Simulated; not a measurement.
# GaP, space group P6_3mc: a band structure

Program: an electronic-structure code through its Python package.

`gap_bands.py`
```python
"""Band structure of GaP."""

import argparse
import warnings

import dft
import numpy as np
from pymatgen.core import Structure
from pymatgen.core import Lattice, Structure
from pymatgen.io.ase import AseAtomsAdaptor

parser = argparse.ArgumentParser(description="Band structure of GaP.")
parser.add_argument("--functional", default="pbesol", help="exchange-correlation functional")
parser.add_argument("--kmesh", type=int, nargs=3, required=True, help="k-point sampling")
parser.add_argument("--tolerance", type=float, required=True, help="SCF tolerance (eV)")
parser.add_argument("--n-empty", type=int, default=8, help="empty bands")
args = parser.parse_args()


def main() -> None:
    warnings.simplefilter("ignore", dft.DeckWarning)

    pmg_structure = Structure(
        Lattice([(3.841719, 0.0, 0.0), (-1.920859, 3.327026, 0.0), (0.0, 0.0, 6.332933)]),
        ["Ga", "Ga", "P", "P"],
        [
            (2 / 3, 1 / 3, 0.500054),
            (1 / 3, 2 / 3, 5.4e-05),
            (2 / 3, 1 / 3, 0.873946),
            (1 / 3, 2 / 3, 0.373946),
        ],
    )
    cell = dft.Crystal.from_ase(AseAtomsAdaptor.get_atoms(pmg_structure))

    # vertices of the path, as fractions of the reciprocal vectors
    path = [
        ("G", (0.0, 0.0, 0.0)),
        ("M", (0.5, 0.0, 0.0)),
        ("K", (0.33333, 0.33333, 0.0)),
        ("G", (0.0, 0.0, 0.0)),
        ("A", (0.0, 0.0, 0.5)),
        ("L", (0.5, 0.0, 0.5)),
        ("H", (0.33333, 0.33333, 0.5)),
        ("A", (0.0, 0.0, 0.5)),
    ]
    calc = (
        cell.calculation()
        .functional(args.functional)
        .kpoints(mesh=args.kmesh)
        .occupations(dft.OccupationsMethod.FIXED)
        .scf(tolerance=args.tolerance)
        .band_structure([point for _, point in path], intervals=10)
        .scf(extra_bands=args.n_empty)
    )
    res = calc.run()
    summary = res.report

    n_atoms = len(summary["lattice"]["sites"])
    print("F =", round(summary["free_energy_ev"], 4), "eV for", n_atoms, "atoms")
    print("E(sigma -> 0) =", round(summary["energy_sigma0_ev"], 4), "eV, TS =", round(summary["entropy_ts_ev"], 5), "eV")
    print("closed by", summary["closed_by"], "after", summary["n_iterations"], "iterations")

    final = Structure(res.lattice.cell_ang, [s.symbol for s in res.lattice.sites], [s.position_frac for s in res.lattice.sites])
    # count neighbours out to a fixed multiple of the shortest distance
    for index, (site, neighbours) in enumerate(zip(final, final.get_all_neighbors(5.5))):
        first = min(n.nn_distance for n in neighbours)
        shell = [n for n in neighbours if n.nn_distance < 1.15 * first]
        mean = sum(n.nn_distance for n in shell) / len(shell)
        print(f"atom {index} {site.specie.symbol}: {len(shell)} neighbours within 1.15 of the shortest distance, mean {mean:.3f} A")

    # accept the result only where the loop met its thresholds and nothing is doubted
    problems = list(summary["published_state_doubts"])
    if not summary["converged"] or summary.get("closed_by") != "deck_thresholds":
        problems.append("loop closed by " + str(summary.get("closed_by")))
    print("accepted" if not problems else f"check before use: {problems}")

    bands = res.band_structure()
    fermi = bands.fermi_energy_ev
    print(f"zero of the bands: {fermi:.3f} eV, the Fermi level found on the SCF mesh")
    for spin, channel in enumerate(bands.channels):
        print("channel", spin, "- computed levels within 8 eV of the Fermi level")
        for i, (label, _) in enumerate(path):
            levels = channel.eigenvalues_ev[i * 10] - fermi
            print(f"  {label:3s}", " ".join(f"{e:7.3f}" for e in levels if abs(e) < 8))


if __name__ == "__main__":
    main()
```

```console
$ python gap_bands.py --kmesh 6 6 4 --tolerance 1e-09
F = -8968.0624 eV for 4 atoms
E(sigma -> 0) = -8968.0624 eV, TS = 0.0 eV
closed by deck_thresholds after 8 iterations
atom 0 Ga: 4 neighbours within 1.15 of the shortest distance, mean 2.360 A
atom 1 Ga: 4 neighbours within 1.15 of the shortest distance, mean 2.360 A
atom 2 P: 4 neighbours within 1.15 of the shortest distance, mean 2.360 A
atom 3 P: 4 neighbours within 1.15 of the shortest distance, mean 2.360 A
accepted
zero of the bands: 7.102 eV, the Fermi level found on the SCF mesh
channel 0 - computed levels within 8 eV of the Fermi level
  G    -6.815  -1.257  -1.257  -0.187   0.000   0.000   1.270   1.758   3.572   3.572   3.951   5.450   5.450   7.815
  M    -6.878  -5.719  -4.260  -2.781  -2.524  -1.222   1.403   2.789   3.695   4.548   5.766   6.328   7.944
  K    -6.172  -6.172  -4.757  -3.173  -3.173  -2.919   2.070   4.944   4.944   6.686   6.803   6.803   7.233   7.233
  G    -6.815  -1.257  -1.257  -0.187   0.000   0.000   1.270   1.758   3.572   3.572   3.951   5.450   5.450   7.815
  A    -4.063  -4.063  -0.712  -0.712  -0.712  -0.712   2.049   2.049   4.342   4.342   4.342   4.342   6.141   6.141
  L    -6.773  -6.773  -2.208  -2.208  -2.132  -2.132   1.580   1.580   2.925   2.925   6.860   6.860
  H    -6.750  -6.750  -4.026  -4.026  -1.763  -1.763   2.381   2.381   4.685   4.685   6.284   6.284   7.853   7.853
  A    -4.063  -4.063  -0.712  -0.712  -0.712  -0.712   2.049   2.049   4.342   4.342   4.342   4.342   6.141   6.141
```

Total energies depend on the potentials; only differences at equal settings carry meaning. A total without «per atom» is that of the cell as typed. The computed bands are complete only to about 5.9 eV above the Fermi level. Under fixed occupations the level called the Fermi level is the highest filled one on the SCF mesh; off the mesh a filled band can lie a little above it. The structure comes from a database of computed cells and needn't be a stable or known phase. Levels are Kohn-Sham eigenvalues on this mesh, without spin-orbit coupling. Hardware and time: 13 s on 1 thread of Arm Neoverse V1 (shared host), peak memory 0.45 GiB.
